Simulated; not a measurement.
## AlGaN₂: N vacancy

All numbers below come from DFT PBE, scalar-relativistic, plane waves, PAW. Settings: 420 eV cutoff, 2×2×2 k-mesh, shifted by half a step, Gaussian smearing of 0.01 eV, collinear spin in charge 0, +2 alone.

Host crystal, relaxed:

```xyz
4
Lattice="3.1683 0.0000 0.0000 0.0000 3.1683 0.0000 0.0000 0.0000 4.4631" Properties=species:S:1:pos:R:3 pbc="T T T"
Al    1.5841    1.5841    2.2316
Ga    0.0000    0.0000    0.0000
N     1.5841    0.0000    3.2950
N     0.0000    1.5841    1.1681
```

Supercell of 32 atoms, rows in host cell vectors: 2 0 -1; -2 0 -1; 0 2 1. Atoms relax at the host's cell, keeping the symmetry that the supercell leaves at the site. The cell is small, so energies carry finite-size errors of tenths of an eV. The host's Kohn–Sham gap is 2.65 eV. Atoms are taken from and returned to the elements' standard states. Charged cells are corrected for image charges with the computed static dielectric tensor (mean 9.6) and aligned with the host's potential at far atoms (alignment terms reach 1.50 eV; the program doubts the alignment in some charges, where it is up to 1.50 eV). No band-filling term is added, and the Fermi level counts from the host's valence band top.

Starting moments were lost in some runs.

Defect: N vacancy set at (0.500, 0.000, 0.738) of the host cell. Before relaxation its nearest neighbours are 2 Al at 1.91 Å, 2 Ga at 1.97 Å.

| charge | E_f at the valence band top (eV) | over the neutral state (eV) | moment (μB) | largest move (Å) | atoms near the site |
| --- | --- | --- | --- | --- | --- |
| +3 | 1.75 | -2.65 | 0.00 | 0.40 | 2 Al at 2.31 Å, 2 Ga at 2.34 Å |
| +2 | 1.74 | -2.66 | 1.00 | 0.24 | 2 Ga at 2.14 Å, 2 Al at 2.15 Å |
| +1 | 1.78 | -2.62 | 0.00 | 0.11 | 2 Ga at 1.94 Å, 2 Al at 2.02 Å |
| 0 | 4.40 | 0.00 | 0.00 | 0.10 | 2 Ga at 1.88 Å, 2 Al at 1.93 Å |

Among the charges computed the stable one is +2 at the valence band top, changing to +1 at 0.04 eV, changing to 0 at 2.62 eV. In charge 0 the cell has partly filled bands: a level of the defect may be part filled, the carrier may sit in the host's bands, or levels may cross between the k points, so transitions that involve it are doubtful. Without the alignment that the program doubts, the level (+2/+1) would lie at -0.47 eV, outside the gap, so these runs don't decide whether the defect changes charge there.

Run times: 8 of the runs behind this needed 1.9 to 64 s of wall time each (median 18 s), on 1 to 4 threads of Arm Neoverse N1 or Intel Xeon Platinum 8581C (Emerald Rapids), where recorded. Of these: PBE single point (32 atoms), 12 s on 4 threads; PBE relaxation (4 runs, 31 atoms), 15 to 64 s each on 4 threads. Launch command of the longest: `dft run input.yaml --threads 4 --pin off --max-ram 6144MiB --backend cpu --events-out ev --progress --plain --runs-dir out`. This isn't a like-for-like benchmark. Some machines were shared with other jobs. The program was a development build.
